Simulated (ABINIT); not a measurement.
Runs of ABINIT 10.8.3 (patched build) on BW. Symmetry: Cmcm, No. 63, orthorhombic system. Conventional cell: a = 3.162 Å, b = 8.482 Å, c = 3.095 Å, α = 90.00°, β = 90.00°, γ = 90.00°. W (site symmetry m2m) has 7 B at 2.32 to 2.50 Å as nearest neighbours. Around B (site symmetry m2m) lie 2 B at 1.86 Å. The cell comes from a database or a generator and needn't be the stable form of this composition.

```csv
task,level,potentials or basis,cell,cutoff (eV),cell freedom (optcell),optimiser (ionmov),cutoff smearing ecutsm (Ha),force stop (Ha/bohr),fine-grid cutoff,gap on the mesh (eV),pressure (GPa),relaxed volume (Å³/atom),largest force (eV/Å)
relaxation of cell and atoms,LDA,JTH PAW LDA v2.0,relaxed,435,2,2,0.5,2e-05,870.764 eV,none,0.0,10.10,-
single point,PBEsol,PseudoDojo NC SR PBEsol v0.4.1 standard,as given,925,-,-,-,-,-,none,(a),-,0.14
single point,LDA,PseudoDojo NC SR LDA v0.4.1 standard,as given,816,-,-,-,-,-,none,-11.2,-,0.10
relaxation of cell and atoms,LDA,PseudoDojo NC SR LDA v0.4.1 standard,relaxed,1034,2,2,0.5,2e-05,-,none,0.0,(b),-
```

Alike in all rows: no spin polarisation; k mesh 7 × 7 × 7; smearing fermi-dirac 0.05 eV.

**Question.** Fill in the values left out.

**Answer.** (a) -3.5; (b) 10.07.

A k mesh can miss the band edges, and the runs leave out spin-orbit coupling on W.

A gap of «none» marks a metal or a gap under the smearing width.

Not every run made on this cell is shown here.

Wall times with 4 atoms in the input: PBEsol single point, 49 s on 4 MPI ranks; LDA single point, 2.4 min on one thread; LDA cell relaxation (2 runs), 5.7 to 6.3 min each on 1 to 4 threads or MPI ranks. They ran on various AMD EPYC, Arm Neoverse and Intel Xeon processors. Launch command of the longest: `mpirun --bind-to none -np 4 abinit run.abi > log 2>&1`. Each time covers all that its run computed. The hosts were shared with other jobs, which can slow a run.
